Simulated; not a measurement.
(110) slab cut from the bulk of SiO$_{2}$, 15 Å of vacuum:

```
CELL_PARAMETERS angstrom
4.94757 0.00000 0.00000
-0.00010 5.44050 0.00000
0.00000 0.00000 25.85775
ATOMIC_POSITIONS crystal
O 0.22103 0.28546 0.29005
O 0.83982 0.95211 0.31019
Si 0.02974 0.16668 0.33430
O 0.83979 0.38121 0.35840
O 0.22104 0.04791 0.37855
O 0.43925 0.61881 0.40265
Si 0.73517 0.50001 0.41222
Si 0.23518 0.83335 0.42207
O 0.93925 0.71456 0.43164
O 0.72101 0.28547 0.45575
O 0.33980 0.95212 0.47590
Si 0.52972 0.16668 0.50000
O 0.33977 0.38122 0.52410
O 0.72103 0.04792 0.54425
O 0.93923 0.61882 0.56835
Si 0.23515 0.50002 0.57792
Si 0.73516 0.83335 0.58777
O 0.43923 0.71456 0.59734
O 0.22100 0.28548 0.62145
O 0.83979 0.95213 0.64160
Si 0.02970 0.16669 0.66570
O 0.83975 0.38123 0.68980
O 0.22101 0.04793 0.70995
```

All numbers below come from DFT PBEsol, scalar-relativistic, plane waves, PAW. Plane waves to 420 eV, a k mesh through Γ of 6×5×1 on the computed 23-atom cell and Gaussian smearing (0.05 eV); no spin polarisation. A dipole correction removes the field between periodic images along c.

This base run converges in 30 iterations with a largest force of 0.649 eV/Å and a work function of 9.37 eV on the top face.

One setting at a time is then changed, some of them on purpose to poor values; changes count from the base run, energies are extrapolated to zero smearing, atoms stay where they are, and risky runs are capped at 50 to 100 iterations. The slab isn't stoichiometric (Si7O16).

(1) What happens with vacuum of 5 Å?

(2) What happens with the slab thickened to 32 atoms (same faces, atoms at the bulk's places)?

(3) What happens with occupations gaussian 0.5 eV?

(4) What happens with cutoff 120 eV?

(5) What happens with occupations cold 0.2 eV?

Spin polarisation was left out, and a magnetic state may lie lower. In some of the runs (vacuum 5, cutoff 120) charge leaks into the vacuum, so their work functions can be off.

Answers

(1) It converges in 32 iterations; ΔE (meV/atom) -0.1, Δφ top (eV) -0.06, largest force (eV/Å) 0.649, largest change of a force (eV/Å) 0.001.

(2) It converges in 32 iterations; Δφ top (eV) 0.00, largest force (eV/Å) 0.647.

(3) It converges in 11 iterations; ΔE (meV/atom) -16.7, Δφ top (eV) -0.07, largest force (eV/Å) 0.703, largest change of a force (eV/Å) 0.242.

(4) It converges in 21 iterations; ΔE (meV/atom) +24027.6, Δφ top (eV) +0.43, largest force (eV/Å) 2.077, largest change of a force (eV/Å) 2.029.

(5) It converges in 18 iterations; ΔE (meV/atom) -3.0, Δφ top (eV) -0.02, largest force (eV/Å) 0.557, largest change of a force (eV/Å) 0.199.

Cost: 6 runs of about 8.3 core-minutes in all, on Intel Xeon 6975P-C (Granite Rapids) (shared hosts).